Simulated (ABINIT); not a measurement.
The system is BaO.

```xyz
4
Lattice="3.8186 0.0000 0.0000 -1.9093 3.3070 0.0000 0.0000 0.0000 6.6542" Properties=species:S:1:pos:R:3 pbc="T T T"
Ba    1.9093    1.1023    4.9906
Ba    0.0000    2.2047    1.6635
O     0.0000    0.0000    0.0000
O     0.0000    0.0000    3.3271
```

The cell comes from a database or a generator and needn't be the stable form of this composition.

| Quantity | Value |
| --- | --- |
| Program | ABINIT 10.8.3 (patched build) |
| Task | single point |
| Functional | PBE |
| Potentials or basis | JTH PAW PBE v2.0 |
| Cutoff | 626 eV |
| k mesh | 8 × 8 × 4 |
| Occupations | fermi-dirac, width 0.05 eV |
| Spin | no spin polarisation |

On this cell: pressure 0.9 GPa; largest force under 0.003 eV/Å; band gap on the k mesh 2.40 eV, indirect (least direct gap 2.47 eV).

The same run follows on a disturbed copy (atoms moved at random, drawn with an rms of 0.05 Å):

```
Ba O
1.0
     3.81863    0.00000    0.00000
    -1.90932    3.30703    0.00000
     0.00000    0.00000    6.65420
Ba O
2 2
Direct
  0.66201 0.31452 0.74615
  0.32108 0.64778 0.24628
  0.01036 0.01003 0.99623
  0.00046 0.01116 0.49616
```

**Question.** What changes?

**Answer.** The energy moves by +5.6 meV/atom; pressure 1.2 GPa; largest force 0.237 eV/Å; band gap on the k mesh 2.40 eV, indirect (least direct gap 2.48 eV).

Forces in eV/Å, atoms in the order of the input:
```
Ba  -0.060  0.208  0.012
Ba   0.036  0.235 -0.008
O   -0.017 -0.216 -0.006
O    0.042 -0.226  0.002
```

Stress tensor (GPa, compression positive):
```
 1.19  0.02 -0.08
 0.02  1.18 -0.01
-0.08 -0.01  1.11
```

Caveats: this set's barium file shifts pressures by 1.5 GPa and gaps by 0.1 eV against other sets; spin-orbit coupling is left out, which moves the levels of the heavy elements.

A k mesh can miss the band edges.

Of two timed runs behind this (PBE single point; inputs of 4 atoms), the shorter took 75 s of wall time and the longer 5.7 min, on one thread of Arm Neoverse V1. Launch command: `abinit run.abi > log 2>&1`. The hosts were shared with other jobs, which can slow a run.
